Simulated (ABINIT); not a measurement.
# CrB2 (P6/mmm) in ABINIT: band structure with PBEsol

Aim: the band structure of CrB2 with PBEsol.

Everything below comes from runs of ABINIT 10.8.3 (patched build). Logs are shortened: lines on timing, memory, paths and dates and some standing lists are left out, and cuts for length are marked. The log counts tension as positive stress, the text compression.

## (1) The structure

It takes space group P6/mmm (No. 191, hexagonal). Conventional cell: a = 2.970 Å, b = 2.970 Å, c = 3.070 Å, α = 90.00°, β = 90.00°, γ = 120.00°. Cr (site symmetry 6/mmm) is surrounded by 12 B at 2.30 Å. B (site symmetry -6m2) is surrounded by 3 B at 1.71 Å.

## (2) Band structure, PBEsol, collinear spin, ferromagnetic start

run.abi

```
ndtset 2

pp_dirpath "./"
pseudos "Cr.GGA_PBE-JTH.xml, B.GGA_PBE-JTH.xml"

acell 3*1.0
rprim
     5.6124865901     0.0000000000     0.0000000000
    -2.8062432951     4.8605559654     0.0000000000
     0.0000000000     0.0000000000     5.8014592026
ntypat 2
znucl 24 5
natom 3
typat 1 2 2
xred
     0.0000000000     0.0000000000     0.0000000000
     0.6666666667     0.3333333333     0.5000000000
     0.3333333333     0.6666666667     0.5000000000

ecut 23.0
pawecutdg 45.0
pawxcdev 0
pawovlp 30

ixc -116133

occopt 3
tsmear 0.00183747

nsppol 2
spinat
     0.0000000000     0.0000000000     3.0000000000
     0.0000000000     0.0000000000     0.0000000000
     0.0000000000     0.0000000000     0.0000000000

nstep 100

iomode 3
prtwf 0
prteig 0
prtebands 0
enunit 1
prtden1 1

kptopt1 1
ngkpt1 10 10 9
nshiftk1 1
shiftk1 0.0 0.0 0.0
nband1 15
tolvrs1 1.0e-9

iscf2 -2
getden2 1
nband2 21
nbdbuf2 4
tolwfr2 1.0e-11
kptopt2 -7
ndivsm2 8
prteig2 1
kptbounds2
     0.0000000000     0.0000000000     0.0000000000
     0.5000000000     0.0000000000     0.0000000000
     0.3333333333     0.3333333333     0.0000000000
     0.0000000000     0.0000000000     0.0000000000
     0.0000000000     0.0000000000     0.5000000000
     0.5000000000     0.0000000000     0.5000000000
     0.3333333333     0.3333333333     0.5000000000
     0.0000000000     0.0000000000     0.5000000000
```

Potentials or basis: JTH PAW PBE v2.0.

The run is started by

```sh
abinit run.abi > log 2>&1
```

run.abo:

```text
.Version 10.8.3 of ABINIT
 DATASET    1 : space group P6/m m m (#191); Bravais hP (primitive hexag.)
================================================================================
 Values of the parameters that define the memory need for DATASET  1.
     intxc =       0    ionmov =       0      iscf =      17    lmnmax =      18
     lnmax =       6     mgfft =      27  mpssoang =       3    mqgrid =    3001
     natom =       3  nloc_mem =       2    nspden =       2   nspinor =       1
    nsppol =       2      nsym =      24    n1xccc =       1    ntypat =       2
    occopt =       3   xclevel =       2
       mpw =         850          nfft =       19683          nkpt =          70
 PAW method is used; the additional fine FFT grid is defined by:
   mgfftf=        36    nfftf =     46656
================================================================================
================================================================================

 DATASET    2 : space group P6/m m m (#191); Bravais hP (primitive hexag.)
================================================================================
 Values of the parameters that define the memory need for DATASET  2.
     intxc =       0    ionmov =       0      iscf =      -2    lmnmax =      18
     lnmax =       6     mgfft =      27  mpssoang =       3    mqgrid =    3001
     natom =       3  nloc_mem =       2    nspden =       2   nspinor =       1
    nsppol =       2      nsym =      24    n1xccc =       1    ntypat =       2
    occopt =       3   xclevel =       2
       mpw =         848          nfft =       19683          nkpt =          89
 PAW method is used; the additional fine FFT grid is defined by:
   mgfftf=        36    nfftf =     46656
================================================================================
================================================================================

--------------------------------------------------------------------------------
------------- Echo of variables that govern the present computation ------------
--------------------------------------------------------------------------------
 -outvars: echo values of preprocessed input variables --------
            acell      1.0000000000E+00  1.0000000000E+00  1.0000000000E+00 Bohr
              amu      5.19961000E+01  1.08110000E+01
             ecut      2.30000000E+01 Hartree
           enunit           1
           getden1          0
           getden2          1
             iscf1         17
             iscf2         -2
                       outvar_i_n : Printing only first  50 k-points.
              ixc     -116133
           jdtset        1    2
                       outvar_i_n : Printing only first  50 k-points.
           kptopt1          1
[... 2296 lines left out ...]
   8.85519    9.07353   10.11287   10.23711   10.36548   17.31005   19.75691   20.17012
  21.52700   25.17329   26.20429   27.49990   27.56148
 kpt#  88, nband= 21, wtk=  1.00000, kpt=  0.0208  0.0208  0.5000 (reduced coord)
 -61.70302  -33.29558  -33.05587  -33.05424   -1.84138    1.61225    8.44853    8.45100
   8.96228    9.01792    9.93118    9.96962   10.09692   17.28856   19.95483   20.06888
  21.37815   24.79211   26.53665   28.21249   28.26906
 kpt#  89, nband= 21, wtk=  1.00000, kpt=  0.0000  0.0000  0.5000 (reduced coord)
 -61.70327  -33.29594  -33.05369  -33.05369   -1.85585    1.57954    8.64186    8.64186
   8.99925    8.99925    9.77709    9.77709   10.09153   17.27875   20.02953   20.02953
  21.33313   24.65610   26.60500   28.98164   29.33772
 Eigenvalues (   eV  ) for nkpt=  89  k points, SPIN DOWN:
 kpt#   1, nband= 21, wtk=  1.00000, kpt=  0.0000  0.0000  0.0000 (reduced coord)
 -60.49630  -31.93466  -31.93466  -31.87405   -4.06095    7.24521    7.24521    7.95494
   8.08454   11.04111   11.04111   13.39960   13.39960   16.01769   16.01769   17.94035
  19.16067   20.70749   27.82288   31.41493   31.41493
 kpt#   2, nband= 21, wtk=  1.00000, kpt=  0.0357  0.0000  0.0000 (reduced coord)
 -60.49604  -31.93697  -31.93520  -31.87368   -4.03558    7.17922    7.24197    7.92820
   8.09282   11.03578   11.09434   13.28303   13.29219   16.13436   16.19034   18.00744
  19.16729   20.61951   27.87368   31.42161   31.53146
 kpt#   3, nband= 21, wtk=  1.00000, kpt=  0.0714  0.0000  0.0000 (reduced coord)
 -60.49526  -31.94379  -31.93683  -31.87262   -3.95972    6.98447    7.23163    7.85423
   8.11768   11.02008   11.24680   12.99818   13.03627   16.41095   16.64182   18.21297
  19.18602   20.37068   28.02325   31.44109   31.85007
 kpt#   4, nband= 21, wtk=  1.00000, kpt=  0.1071  0.0000  0.0000 (reduced coord)
 -60.49401  -31.95471  -31.93943  -31.87091   -3.83395    6.67228    7.21270    7.74811
   8.15604   10.99490   11.48074   12.65306   12.73466   16.72382   17.26872   18.56110
  19.21392   19.99882   28.26155   31.47177   32.26715
 kpt#   5, nband= 21, wtk=  1.00000, kpt=  0.1429  0.0000  0.0000 (reduced coord)
[... 325 lines left out ...]
   9.55872   10.12047   10.89940   11.10968   11.71089   17.39802   19.75783   20.49499
  21.77281   25.75021   26.01815   27.33315   27.49441
 kpt#  87, nband= 21, wtk=  1.00000, kpt=  0.0417  0.0417  0.5000 (reduced coord)
 -60.48789  -31.97680  -31.93460  -31.92774   -1.75445    1.86245    8.38714    8.43875
   9.76472   10.02343   10.49532   10.59703   11.67932   17.32515   20.01773   20.40178
  21.47486   25.46451   26.49192   27.84839   27.92718
 kpt#  88, nband= 21, wtk=  1.00000, kpt=  0.0208  0.0208  0.5000 (reduced coord)
 -60.48868  -31.97818  -31.92790  -31.92617   -1.79830    1.76523    8.92445    8.93334
   9.89814    9.96433   10.06257   10.09267   11.65984   17.26338   20.20909   20.31592
  21.32121   25.09526   26.79781   28.58650   28.64237
 kpt#  89, nband= 21, wtk=  1.00000, kpt=  0.0000  0.0000  0.5000 (reduced coord)
 -60.48894  -31.97859  -31.92560  -31.92560   -1.81291    1.73268    9.27384    9.27384
   9.74885    9.74885    9.94448    9.94448   11.65326   17.23955   20.28076   20.28076
  21.27571   24.96405   26.86326   29.28627   29.72333

== END DATASET(S) ==============================================================
================================================================================

 -outvars: echo values of variables after computation  --------
            acell      1.0000000000E+00  1.0000000000E+00  1.0000000000E+00 Bohr
           etotal1    -9.3101868843E+01
            fcart1    -0.0000000000E+00 -0.0000000000E+00 -0.0000000000E+00
                      -0.0000000000E+00 -0.0000000000E+00 -0.0000000000E+00
                      -0.0000000000E+00 -0.0000000000E+00 -0.0000000000E+00
            rprim      5.6124865901E+00  0.0000000000E+00  0.0000000000E+00
                      -2.8062432951E+00  4.8605559654E+00  0.0000000000E+00
                       0.0000000000E+00  0.0000000000E+00  5.8014592026E+00
           strten1     3.1898049693E-04  3.1898049724E-04  4.8889492089E-04
                       0.0000000000E+00  0.0000000000E+00  2.9409029497E-13
           xangst      0.0000000000E+00  0.0000000000E+00  0.0000000000E+00
                       1.4849999990E+00  8.5736514915E-01  1.5349999990E+00
                      -1.7639274000E-11  1.7147302983E+00  1.5349999990E+00
             xred      0.0000000000E+00  0.0000000000E+00  0.0000000000E+00
                       6.6666666667E-01  3.3333333333E-01  5.0000000000E-01
                       3.3333333333E-01  6.6666666667E-01  5.0000000000E-01
 Calculation completed.
```

Wall time 2.1 min (1 thread of Intel Xeon 6975P-C (Granite Rapids), shared host); peak memory 0.19 GiB.

What came out:

- Free energy: -2533.4309 eV
- Pressure: -11.1 GPa
- Band gap on the k mesh: none (metal or under the smearing width)
- Net moment: 1.15 μB per cell
- Site moments: Cr +1.12; B -0.01 μB

Levels at the corners of the path, in eV from the Fermi level:
Spin up:
```csv
point,band 7,band 8,band 9,band 10,band 11,band 12,band 13,band 14,band 15,band 16
Γ,-3.84,-3.70,-2.76,-0.46,-0.46,2.11,2.11,5.27,5.27,7.29
M,-4.10,-4.04,-3.78,-0.83,-0.02,0.48,3.41,5.71,7.20,7.44
K,-8.57,-2.95,-2.95,-0.63,-0.63,-0.50,5.61,5.61,9.26,9.26
Γ,-3.84,-3.70,-2.76,-0.46,-0.46,2.11,2.11,5.27,5.27,7.29
A,-2.04,-2.04,-1.68,-1.68,-0.90,-0.90,-0.59,6.60,9.35,9.35
L,-5.61,-5.09,-4.43,-0.18,0.11,2.23,2.57,3.24,5.38,10.37
H,-6.76,-4.46,-4.46,-0.22,1.98,1.98,2.04,2.04,5.08,11.79
A,-2.04,-2.04,-1.68,-1.68,-0.90,-0.90,-0.59,6.60,9.35,9.35
```
Spin down:
```tsv
point	band 5	band 6	band 7	band 8	band 9	band 10	band 11	band 12	band 13	band 14
Γ	-14.74	-3.43	-3.43	-2.72	-2.60	0.36	0.36	2.72	2.72	5.34
M	-10.38	-10.24	-4.02	-3.71	-2.91	-0.05	1.06	1.82	3.42	6.16
K	-9.24	-9.24	-8.36	-2.47	-2.47	0.26	0.26	0.91	5.95	5.95
Γ	-14.74	-3.43	-3.43	-2.72	-2.60	0.36	0.36	2.72	2.72	5.34
A	-12.49	-8.95	-1.41	-1.41	-0.93	-0.93	-0.74	-0.74	0.97	6.56
L	-10.26	-8.38	-5.40	-4.65	-4.35	1.22	1.51	2.98	3.18	4.00
H	-9.10	-9.10	-6.68	-4.16	-4.16	1.48	2.76	2.76	2.84	2.84
A	-12.49	-8.95	-1.41	-1.41	-0.93	-0.93	-0.74	-0.74	0.97	6.56
```

Caveat: the PAW data sets were made with another functional, which shifts forces and pressure a little; a cell with one magnetic atom can't hold antiferromagnetic order, which such compounds often take; the atomic spheres overlap.

## (3) For comparison

An earlier run on the cell as given: functional PBEsol; potentials or basis JTH PAW PBE v2.0; cutoff 626 eV; k mesh 10 × 10 × 9; occupations fermi-dirac, width 0.05 eV; collinear spin, ferromagnetic start; starting moments [3.0, 0.0, 0.0] μB.

* Pressure: -11.1 GPa
* Band gap on the k mesh: none (metal or under the smearing width)
* Net moment: 1.15 μB per cell
* Site moments: Cr +1.12; B -0.01 μB
